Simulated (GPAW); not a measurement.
The system is TiC.

```
Ti C
1.0
     0.00000    2.16572    2.16572
     2.16572    0.00000    2.16572
     2.16572    2.16572    0.00000
Ti C
1 1
Direct
  0.00000 0.00000 0.00000
  0.50000 0.50000 0.50000
```

The cell is a database's computed one.

* Program: GPAW 26.7.0
* Task: relaxation of cell and atoms
* Functional: BLYP
* Dispersion: D3(BJ)
* Potentials or basis: PAW data sets generated in the run's folder for this functional
* Cutoff: 800 eV
* Basis: pw
* k mesh: 11 × 11 × 11
* Occupations: fermi-dirac, width 0.05 eV
* Spin: no spin polarisation

At the start: pressure -7.8 GPa; volume 10.16 Å³/atom.

Problem. Where does the relaxation end?

Solution. Over 10 steps the energy falls by 6.8 meV/atom and the volume is 9.85 Å³/atom (-3.1 %); space group Fm-3m (No. 225, to 0.05 Å).

The path:
```
step  energy change (eV)  largest force (eV/Å)  pressure (GPa)  volume (Å³)
   1              0.0000                0.0000           -7.83        20.32
   2             -0.0061                0.0000           -6.06        20.17
   3             -0.0125                0.0000           -2.81        19.90
   4             -0.0129                0.0000            1.33        19.59
   5             -0.0130                0.0000            1.25        19.60
   6             -0.0131                0.0000            1.09        19.61
   7             -0.0133                0.0000            0.86        19.62
   8             -0.0134                0.0000            0.58        19.64
   9             -0.0135                0.0000            0.27        19.67
  10             -0.0136                0.0000           -0.06        19.69
```

Final structure:
```yaml
crystal:
  lattice:
    - [0.00000, 2.14331, 2.14331]
    - [2.14331, 0.00000, 2.14331]
    - [2.14331, 2.14331, 0.00000]
  atoms:
    - { symbol: Ti, position: [0.00000, 0.00000, 0.00000] }
    - { symbol: C, position: [0.50000, 0.50000, 0.50000] }
```

Caveat: the real-space grid changes only in steps as the cell moves; pairwise dispersion overbinds metals, which lowers pressure and volume.

The BLYP+D3(BJ) cell relaxation behind this (2 atoms in its input) took 2 min of wall time on one thread of Intel Xeon Platinum 8259CL (Skylake/Cascade Lake). The host was shared, so the time is rough.
